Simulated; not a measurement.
14N nuclear quadrupole resonance in SiC2N4

Cell: a computed structure from the Materials Project (it need not be an observed phase), atoms as given.

```
Si C N
1.0
     6.68438    0.00000    0.00000
     0.00000    6.68438    0.00000
     0.00000    0.00000    6.68438
Si C N
2 4 8
Direct
  0.50000 0.50000 0.50000
  0.00000 0.00000 0.00000
  0.75000 0.25000 0.25000
  0.25000 0.25000 0.75000
  0.75000 0.75000 0.75000
  0.25000 0.75000 0.25000
  0.14554 0.85446 0.14554
  0.64554 0.64554 0.64554
  0.85446 0.85446 0.85446
  0.35446 0.64554 0.35446
  0.35446 0.35446 0.64554
  0.64554 0.35446 0.35446
  0.14554 0.14554 0.85446
  0.85446 0.14554 0.14554
```

Atoms are numbered from 1 in the order listed; like atoms form one site, named after its first atom.

Computed with an electronic-structure code: DFT, PBE, plane waves and PAW, scalar-relativistic, 420 eV cutoff, Γ-centred 3×3×3 k-points, fixed occupations.

14N: I = 1, Q = 20.44 mb (year-2017 value). Static lattice, zero field.

Q: At which frequencies do the 14N NQR lines lie?

A: For I = 1 the lines are ν± = (3/4)|C_Q|(1 ± η/3) and ν₀ = |C_Q|η/2.

| site | atoms | V_zz (10²¹ V/m²) | C_Q (MHz) | η | line frequencies (MHz) |
| --- | --- | --- | --- | --- | --- |
| N | 7, 8, 9, 10, 11, 12, … | 4.36 | 2.16 | 0.00 | 1.62 |

An axis of threefold or higher order runs through N, so V_zz lies along it and η is zero.

Timing: the run behind this (14 atoms in its input) needed 29 s of wall time on one thread of Arm Neoverse V2. Command: `dft run input.yaml --threads 1 --pin off --max-ram 2560MiB --backend cpu --events-out ev --progress --plain --runs-dir out`. The host was shared, and the program was a development build.
